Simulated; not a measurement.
# Al3BC: properties of a relaxed candidate

The task, for Al3BC: compute bands, density of states and charges, tighten the relaxation, compute its phonons and repeat the electronic structure at other levels of theory.

Method: DFT PBE, scalar-relativistic, plane waves, PAW, unless a step names another level.

1 further run of the same task is left out (it didn't finish).

**1. The system as given**

Symmetry: P6_3/mmc, No. 194, hexagonal system. The conventional cell has a = 3.501 Å, b = 3.501 Å, c = 11.563 Å, α = 90.00°, β = 90.00°, γ = 120.00°. Al (site symmetry 3m) is surrounded by 1 C at 2.02 Å and 3 B at 2.20 Å. Al (site symmetry -6m2) is surrounded by 3 C at 2.02 Å. B (site symmetry -3m) is surrounded by 6 Al at 2.20 Å. C (site symmetry -6m2) is surrounded by 5 Al at 2.02 Å.

Structure file:

```
Al B C
1.0
     3.50064    0.00000    0.00000
    -1.75032    3.03165    0.00000
     0.00000    0.00000   11.56314
Al B C
6 2 2
Direct
  0.66667 0.33333 0.92432
  0.33333 0.66667 0.07568
  0.33333 0.66667 0.42432
  0.66667 0.33333 0.57568
  0.00000 0.00000 0.75000
  0.00000 0.00000 0.25000
  0.00000 0.00000 0.00000
  0.00000 0.00000 0.50000
  0.33333 0.66667 0.25000
  0.66667 0.33333 0.75000
```

At a tolerance of 0.02 Å it has space group P6_3/mmc (No. 194); it has 12.27 Å³/atom, an uncorrected energy of -0.10 eV/atom over the elements.

**2. Static run: bands, density of states and charges**

Input file input.yaml:

```yaml
crystal:
  lattice:
    - [3.5006437625, 0.0, 0.0]
    - [-1.7503218812, 3.0316464279, 0.0]
    - [0.0, 0.0, 11.5631359023]
  atoms:
    - { symbol: Al, position: [0.6666666667, 0.3333333333, 0.9243229073] }
    - { symbol: Al, position: [0.3333333333, 0.6666666667, 0.0756770927] }
    - { symbol: Al, position: [0.3333333333, 0.6666666667, 0.4243229073] }
    - { symbol: Al, position: [0.6666666667, 0.3333333333, 0.5756770927] }
    - { symbol: Al, position: [0.0, 0.0, 0.75] }
    - { symbol: Al, position: [0.0, 0.0, 0.25] }
    - { symbol: B, position: [0.0, 0.0, 0.0] }
    - { symbol: B, position: [0.0, 0.0, 0.5] }
    - { symbol: C, position: [0.3333333333, 0.6666666667, 0.25] }
    - { symbol: C, position: [0.6666666667, 0.3333333333, 0.75] }
basis:
  ecutwfc: 420
kpoints:
  mp_grid: { grid: [12, 12, 4] }
  band_path:
    path:
      - [[0.0, 0.0, 0.0], [0.5, 0.0, 0.0], [0.33333333, 0.33333333, 0.0], [0.0, 0.0, 0.0], [0.0, 0.0, 0.5], [0.5, 0.0, 0.5], [0.33333333, 0.33333333, 0.5], [0.0, 0.0, 0.5]]
      - [[0.5, 0.0, 0.5], [0.5, 0.0, 0.0]]
      - [[0.33333333, 0.33333333, 0.5], [0.33333333, 0.33333333, 0.0]]
    npoints: 14
hamiltonian:
  xc: pbe
scf:
  occupations: { method: gaussian, width: 0.02 }
  n_extra_bands: 25
output:
  forces: true
  stress: true
  eigenvalues: true
  populations: true
  dos: { projected: true, de: 0.02, nscf_kmesh: { grid: [18, 18, 6] } }
  bader: true
  write_density: true
  write_potential: true
  elf: true
  volumetric_format: npy
```

Command:

```bash
$ dft run input.yaml --threads 1 --pin off --max-ram 2560MiB --backend cpu --events-out ev --progress --plain --runs-dir out
```

Log:

```text
Warning: RAYON_NUM_THREADS=1 ignored (pool sized by the plan → 1); use --threads N
scf.n_extra_bands = 25 over 16 filled bands (N_el = 32.0): the run solves 41 bands
Engine: dft, aarch64-unknown-linux-gnu
Pseudopotentials: kind: paw
Pseudopotential: Al, paw, valence charge 3, recommended cutoff 420 eV (normal), Al.paw
Pseudopotential: B, paw, valence charge 3, recommended cutoff 420 eV (normal), B.paw
Pseudopotential: C, paw, valence charge 4, recommended cutoff 420 eV (normal), C.paw
Functional definition: PBE
  parameter kappa = 0.804
  parameter beta = 0.06672455060314922
  exchange = pbe_x(kappa = kappa, mu = beta*pi^2/3)
  correlation = pbe_c(beta = beta)
Crystal: 10 atoms, lattice volume = 122.716 Å³
Basis set: ecut = 420 eV, 2385 PW (Γ), exchange–correlation on 48×48×160 points (8 copies of the dense FFT grid, shifted against one another)
Bands: 41, of which v1, the nominal top of the filled ones, is band 16 counted from 1 (15 counted from 0)
Symmetry: 24 space group operations
Space group: P63/mmc (ITA 194), of the structure as read, at distance tolerance 5.0e-5 Å
k-points: 57 of 576
Non-local potential: Al, projectors of the file, l = 0: 2, l = 1: 2, l = 2: 1
Non-local potential: B, projectors of the file, l = 0: 2, l = 1: 2, l = 2: 1
Non-local potential: C, projectors of the file, l = 0: 2, l = 1: 2, l = 2: 1
PAW form: soft (Blöchl's): semilocal exchange-correlation on the pseudo side does not see the compensation charge
PAW one-centre angular grid: Al, 110 points (default); XC on 64 Gauss nodes
PAW one-centre angular grid: B, 110 points (default); XC on 64 Gauss nodes
PAW one-centre angular grid: C, 110 points (default); XC on 64 Gauss nodes
Initial density: superposition of atomic densities (neutral atoms: chi_scale 0, normalization atom), corrected by the library's trained network
Initial wavefunctions: pseudopotential atomic-orbital guess
Functional: x = pbe(κ = 0.804, μ = 0.2195149727645171), c = pbe(β = 0.06672455060314922)
SCF iter   1: F=—  HF=-4039.702401 eV  |F-HF|=—  |Δ(HF+E_count)|=         —  Δρ=2.84e-3  dr2=1.04e-2  ethr=1.77e-3  ⟨swp⟩=5.6  Hψ=11544  notcnv=0  defer=507
preconditioner: auto → Resta (q_TF=auto, 2.181 Å⁻¹)  ε∞=3.2  [insulator: Δε(μ)=0.484 eV  Ē_g=12.725 eV  σ=0.020 eV  W_gap=1.00  n_scr=26 (ndim 8)  ℏωp=19.0 eV  f_vac=0.000  D(μ)=0.00/eV (n_scr^D=0)  ε∞_Penn≈3.2]
SCF iter   2: F=—  HF=-4039.701687 eV  |F-HF|=—  |Δ(HF+E_count)|=   7.14e-4  Δρ=1.57e-3  dr2=3.21e-3  ethr=3.24e-5  ⟨swp⟩=1.7  Hψ=2990  notcnv=0  defer=943
SCF iter   3: F=—  HF=-4039.701897 eV  |F-HF|=—  |Δ(HF+E_count)|=   2.10e-4  Δρ=2.02e-4  dr2=6.83e-5  ethr=1.00e-5  ⟨swp⟩=3.0  Hψ=2325  notcnv=0  defer=943
SCF iter   4: F=—  HF=-4039.701597 eV  |F-HF|=—  |Δ(HF+E_count)|=   3.00e-4  Δρ=5.28e-5  dr2=2.86e-6  ethr=2.13e-7  ⟨swp⟩=2.5  Hψ=2192  notcnv=0  defer=943
iter 5 did not close the SCF: its close was put off for the readings that it lacked (scf_convergence_deferred on its scf_iter line)
SCF iter   5: F=-4039.701600 eV  HF=-4039.701600 eV  |F-HF|=1.60e-8  |Δ(HF+E_count)|=   2.86e-6  Δρ=6.62e-6  dr2=4.94e-8  ethr=8.93e-9  ⟨swp⟩=2.1  Hψ=2065  notcnv=0  defer=943
SCF iter   6: F=-4039.701600 eV  HF=-4039.701600 eV  |F-HF|=2.03e-10  |Δ(HF+E_count)|=   2.81e-8  Δρ=1.18e-6  dr2=1.96e-9  ethr=1.54e-10  ⟨swp⟩=13.8  Hψ=17650  notcnv=0
SCF 1 converged in 6 iterations: F = -4039.701600 eV  dr2 = 1.96e-9
NSCF: frozen V_eff on 129 k-points
NSCF: frozen V_eff on 148 k-points
SCF converged after 6 iterations
Free energy (F): -4039.701600 eV
Harris-Foulkes:  -4039.701600 eV  (|F-HF|=2.03e-10)
Internal energy: -4039.701600 eV  (E = F + TS)
E sigma→0 (E₀):  -4039.701600 eV
Fermi energy:    8.721530 eV
--- Per-component energies (eV) ---
  E_band       = 93.172513
  E_kinetic    = 424.964027
  E_local      = -274.214007  (includes V_loc(G=0)·N_el)
  E_nonlocal   = 135.556458
  E_hartree    = 111.603455
  E_xc         = -403.728271
  E_vxc        = -375.720449  (∫ρ·V_xc dr)
  E_paw        = -3160.083723  (= ΣΔE_a)
  E_vpaw       = -40.620552  (= ΣTr[D̂ρ^β])
  E_aug_tail   = -0.000004  (compensation charges beyond the density's cutoff)
  E_ewald      = -873.799534
  E_smearing   = -0.000000  (= −TS)
  E_closure    = 0.000000  (closes the sum)
  Σ components = -4039.701600   (vs F -4039.701600, Δ=0.00e0)
--- Forces (eV/Å), atoms counted from 1 ---
  atom   1  Al    -0.00000000     0.00000000    -0.00019920
  atom   2  Al     0.00000000    -0.00000000     0.00019920
  atom   3  Al     0.00000000    -0.00000000    -0.00019920
  atom   4  Al    -0.00000000     0.00000000     0.00019920
  atom   5  Al     0.00000000    -0.00000000     0.00000000
  atom   6  Al    -0.00000000     0.00000000    -0.00000000
  atom   7  B     -0.00000000     0.00000000     0.00000000
  atom   8  B     -0.00000000     0.00000000     0.00000000
  atom   9  C     -0.00000000     0.00000000     0.00000000
  atom  10  C      0.00000000    -0.00000000    -0.00000000
  max |Σ_I F_I| component: 1.91e-17 eV/Å
--- Stress (GPa, compression-positive) ---
        0.030635       0.000000       0.000000
        0.000000       0.030635       0.000000
        0.000000       0.000000       0.039537
  P = ⅓ Tr σ = 0.0336 GPa (0.336 kbar)
--- Band table (eV; the first three rows and the last of 57) ---
  k-point 0: bands = ["-5.0992", "-4.7451", "-3.0371", "-1.8049", "0.7247", "3.5889", "4.5253", "6.2878", "6.2878", "6.3331", "6.3331", "7.8789", "8.3627", "8.3627", "8.4931", "8.4931", "10.0537", "11.8845", "12.3768", "12.3768", "12.5359", "12.6345", "12.6345", "13.7801", "14.3549", "14.3549", "14.3931", "14.6787", "14.6787", "14.7880", "15.7601", "15.9702", "16.2748", "16.2748", "16.5843", "16.5843", "16.8020", "17.2007", "19.1676", "19.3456", "19.3456"]
  k-point 1: bands = ["-5.0587", "-4.8132", "-2.8773", "-2.0340", "1.0667", "2.8382", "5.3197", "6.2945", "6.2945", "6.3262", "6.3262", "7.4046", "8.3813", "8.3813", "8.4734", "8.4734", "10.3910", "11.5513", "12.4263", "12.4263", "12.6125", "12.6125", "12.8753", "13.8440", "14.1122", "14.3123", "14.3123", "14.5258", "14.5258", "14.5835", "15.8595", "16.0628", "16.6018", "16.6018", "16.8289", "16.8289", "17.0025", "17.3128", "18.8079", "18.8079", "18.8807"]
  k-point 2: bands = ["-4.9487", "-4.9487", "-2.4846", "-2.4846", "1.8609", "1.8609", "6.3101", "6.3101", "6.3101", "6.3101", "6.4232", "6.4232", "8.4268", "8.4268", "8.4268", "8.4268", "10.9905", "10.9905", "12.5331", "12.5331", "12.5331", "12.5331", "13.4375", "13.4375", "14.2185", "14.2185", "14.3346", "14.3346", "14.3346", "14.3346", "16.0135", "16.0135", "17.1089", "17.1089", "17.1089", "17.1089", "17.3611", "17.3611", "18.2381", "18.2381", "18.2381"]
  k-point 56: bands = ["-2.8999", "-2.8999", "0.6221", "0.6221", "1.8190", "1.8190", "2.6145", "2.6145", "2.7265", "2.7265", "3.2807", "3.2807", "5.0196", "5.0196", "6.5966", "6.5966", "9.6573", "9.6573", "12.1556", "12.1556", "12.4088", "12.4088", "14.3527", "14.3527", "15.4577", "15.4577", "15.5024", "15.5024", "15.9318", "15.9318", "16.6322", "16.6322", "17.6838", "17.6838", "18.2452", "18.2452", "19.3397", "19.3397", "20.2860", "20.2860", "22.6158"]
--- Löwdin populations: 10 sites ---
  site symbol       q [e]
     0     Al      2.2296
     1     Al      2.2296
     2     Al      2.2296
     3     Al      2.2296
     4     Al      2.0644
     5     Al      2.0644
     6      B      4.1669
     7      B      4.1669
     8      C      5.1564
     9      C      5.1564
  spilling = 0.009576 (of n_electrons = 32.000000)
--- Bader charges: 10 sites ---
  site symbol  charge [e]  shift [e]
     0     Al      2.1806     0.0005
     1     Al      2.1806     0.0005
     2     Al      2.1806     0.0005
     3     Al      2.1805     0.0005
     4     Al      2.2347     0.0006
     5     Al      2.2347     0.0006
     6      B     -3.4562     0.0012
     7      B     -3.4562     0.0012
     8      C     -3.1396     0.0008
     9      C     -3.1396     0.0008
  estimated error of the sums over rays = 6.9e-4 e
```

Run time: 2.6 min. Hardware: 1 thread of Arm Neoverse V2, shared host; peak memory 0.64 GiB.

By site:

| atom | Löwdin electrons | Bader charge (e) | Bader volume (Å³) |
| --- | --- | --- | --- |
| Al1 | 2.23 | +2.18 | 5.2 |
| Al2 | 2.23 | +2.18 | 5.2 |
| Al3 | 2.23 | +2.18 | 5.2 |
| Al4 | 2.23 | +2.18 | 5.2 |
| Al5 | 2.06 | +2.23 | 5.3 |
| Al6 | 2.06 | +2.23 | 5.3 |
| B7 | 4.17 | -3.46 | 23.8 |
| B8 | 4.17 | -3.46 | 23.8 |
| C9 | 5.16 | -3.14 | 22.0 |
| C10 | 5.16 | -3.14 | 22.0 |

The Löwdin counts miss 0.31 of the 32 electrons, which the atomic orbitals do not span, so they are no charges.

From bands.tsv, the levels nearest the gap at the path's corners, in eV from the valence-band top:

```
point  band 13  band 14  band 15  band 16  band 17  band 18  band 19  band 20
    Γ    -0.13    -0.13     0.00     0.00     1.56     3.39     3.88     3.88
    M    -2.33    -2.13    -1.48    -1.29     0.46     0.78     1.52     2.04
    K    -3.90    -3.90    -3.12    -0.57     1.83     1.83     2.11     2.83
    Γ    -0.13    -0.13     0.00     0.00     1.56     3.39     3.88     3.88
    A    -0.07    -0.07    -0.07    -0.07     2.50     2.50     4.04     4.04
    L    -2.34    -2.34    -1.78    -1.78     0.93     0.93     2.18     2.18
    H    -3.47    -3.47    -1.90    -1.90     1.16     1.16     3.66     3.66
    A    -0.07    -0.07    -0.07    -0.07     2.50     2.50     4.04     4.04
    L    -2.34    -2.34    -1.78    -1.78     0.93     0.93     2.18     2.18
    M    -2.33    -2.13    -1.48    -1.29     0.46     0.78     1.52     2.04
    H    -3.47    -3.47    -1.90    -1.90     1.16     1.16     3.66     3.66
    K    -3.90    -3.90    -3.12    -0.57     1.83     1.83     2.11     2.83
```

Highest filled and lowest empty level along the path:

```
distance (1/Å)  highest filled (eV)  lowest empty (eV)
          0.00                 0.00               1.56
          0.30                -0.40               2.26
          0.59                -1.04               1.47
          0.89                -1.43               0.61
          1.12                -1.23               0.63
          1.29                -0.96               1.05
          1.46                -0.70               1.42
          1.63                -0.57               1.83
          1.98                -1.28               1.49
          2.32                -0.92               2.74
          2.66                -0.18               1.92
          2.87                 0.00               1.59
          2.95                -0.01               1.82
          3.03                -0.04               2.15
          3.10                -0.07               2.50
          3.40                -0.56               2.79
          3.69                -1.29               1.81
          3.99                -1.73               1.03
          4.22                -1.93               1.13
          4.40                -2.03               1.74
          4.57                -1.92               1.40
          4.74                -1.90               1.16
          5.08                -1.62               2.03
          5.42                -1.38               2.91
          5.76                -0.28               2.75
          5.95                -1.75               0.88
          6.03                -1.62               0.70
          6.11                -1.52               0.54
          6.19                -1.30               0.46
          6.24                -1.64               1.19
          6.32                -1.14               1.36
          6.40                -0.73               1.65
          6.48                -0.57               1.83
```

Counts of states by energy window (eV from the valence-band top), total and by projection:

| from | to | total | Al 3s | Al 3p | B 2s | B 2p | C 2p |
| --- | --- | --- | --- | --- | --- | --- | --- |
| -8 | -7 | 0.90 | 0.16 | 0.30 | 0.05 | 0.20 | 0.18 |
| -7 | -6 | 3.52 | 0.71 | 0.90 | 0.11 | 0.66 | 1.04 |
| -6 | -5 | 2.94 | 0.44 | 0.77 | 0.21 | 0.47 | 0.95 |
| -5 | -4 | 3.96 | 0.36 | 1.20 | 0.19 | 0.56 | 1.57 |
| -4 | -3 | 3.89 | 0.17 | 1.23 | 0.10 | 0.73 | 1.56 |
| -3 | -2 | 3.85 | 0.18 | 1.01 | 0.09 | 1.14 | 1.32 |
| -2 | -1 | 3.99 | 0.15 | 0.88 | 0.07 | 1.82 | 0.92 |
| -1 | 0 | 1.04 | 0.01 | 0.16 | 0.01 | 0.67 | 0.15 |
| 0 | 1 | 0.18 | 0.03 | 0.07 | 0.02 | 0.00 | 0.00 |
| 1 | 2 | 2.33 | 0.42 | 1.03 | 0.22 | 0.14 | 0.11 |
| 2 | 3 | 3.54 | 0.80 | 1.50 | 0.14 | 0.25 | 0.24 |
| 3 | 4 | 4.15 | 0.91 | 1.73 | 0.23 | 0.30 | 0.31 |
| 4 | 5 | 4.37 | 1.07 | 1.90 | 0.21 | 0.28 | 0.35 |
| 5 | 6 | 4.76 | 0.68 | 2.38 | 0.20 | 0.42 | 0.25 |

Below -8 eV lie 8 or so more states.

Density in a lattice plane of the grid's cell (edges 3.50 and 11.56 Å, at 0.000 of the third edge), which holds Al and B.

Ten even steps from ' ' (0.06 e/Å³) to '@' (0.71 e/Å³):
```
%%##==--::--==##
--::::......::::
................
  ..::::::::::..
    --======--  
  ..::::::::::..
................
--::::......::::
%%##==--::--==##
::@@##--::--##@@
%%##==--::--==##
--::::......::::
................
  ..::::::::::..
    --======--  
  ..::::::::::..
................
--::::......::::
%%##==--::--==##
::@@##--::--##@@
```
Columns run along the first of these edges and rows up along the second, over one cell in 8 and 20 even steps from the bottom left corner. Atoms in the plane (fractional): Al at (0.00, 0.75), Al at (0.00, 0.25), B at (0.00, 0.00), B at (0.00, 0.50).

ELF in the same plane.

Values, 12 rows by 6 columns:
```
0.69 0.70 0.57 0.25 0.57 0.70
0.33 0.32 0.37 0.41 0.37 0.32
0.11 0.13 0.74 0.67 0.75 0.13
0.33 0.32 0.37 0.41 0.37 0.32
0.69 0.70 0.57 0.25 0.57 0.70
0.02 0.60 0.75 0.50 0.75 0.60
0.69 0.70 0.57 0.25 0.57 0.70
0.33 0.32 0.37 0.41 0.37 0.32
0.11 0.13 0.75 0.67 0.74 0.13
0.33 0.32 0.37 0.41 0.37 0.32
0.69 0.70 0.57 0.25 0.57 0.70
0.02 0.60 0.75 0.50 0.75 0.60
```
Columns run along the first of these edges and rows up along the second, over one cell in 6 and 12 even steps from the bottom left corner. Atoms in the plane (fractional): Al at (0.00, 0.75), Al at (0.00, 0.25), B at (0.00, 0.00), B at (0.00, 0.50).

Both are smooth fields of the valence electrons: close to the nuclei they are not physical.

Outside the cores ELF peaks at 0.89 on the C–Al line, 0.9 Å from C; 0.84 on the B–Al line, 1.1 Å from B.

[end of part 1 of 4]
